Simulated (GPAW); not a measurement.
TePb:

```
Pb Te
1.0
     4.00229    0.00000    0.00000
     0.00000    4.00229    0.00000
     0.00000    0.00000    4.00229
Pb Te
1 1
Direct
  0.00000 0.00000 0.00000
  0.50000 0.50000 0.50000
```

Measurements of this composition are mostly on another form, of space group No. 225.

| Item | Value |
| --- | --- |
| Program | GPAW 26.7.0 |
| Task | relaxation of cell and atoms |
| Functional | BLYP |
| Dispersion | D4 |
| Potentials or basis | PAW data sets generated in the run's folder for this functional |
| Cutoff | 600 eV |
| Basis | pw |
| k mesh | 7 × 7 × 7 |
| Occupations | fermi-dirac, width 0.05 eV |
| Spin | no spin polarisation |

At the start: pressure 9.8 GPa; volume 32.05 Å³/atom.

Question: How do energy, volume and symmetry change on relaxing?

Answer: Over 7 steps the energy falls by 15.4 meV/atom and the volume is 32.67 Å³/atom (+1.9 %); space group Pm-3m (No. 221, to 0.05 Å).

The path:
```csv
step,energy change (eV),largest force (eV/Å),pressure (GPa),volume (Å³)
1,0.0000,0.0000,9.79,64.11
2,-0.0202,0.0000,-1.76,66.86
3,-0.0247,0.0000,-1.57,66.42
4,0.0656,0.0000,6.53,63.07
5,-0.0299,0.0000,-0.86,65.73
6,-0.0309,0.0000,-0.16,65.40
7,-0.0309,0.0000,0.06,65.33
```

Final structure:
```yaml
crystal:
  lattice:
    - [4.02753, 0.00000, 0.00000]
    - [0.00000, 4.02753, 0.00000]
    - [0.00000, 0.00000, 4.02753]
  atoms:
    - { symbol: Pb, position: [0.00000, 0.00000, 0.00000] }
    - { symbol: Te, position: [0.50000, 0.50000, 0.50000] }
```

Caveat: the real-space grid changes only in steps as the cell moves; pairwise dispersion overbinds metals, which lowers pressure and volume.

Time and hardware: the BLYP+D4 cell relaxation behind this (2 atoms in its input) took 98 s (wall time) on one thread of Arm Neoverse V1. The host was shared with other jobs.
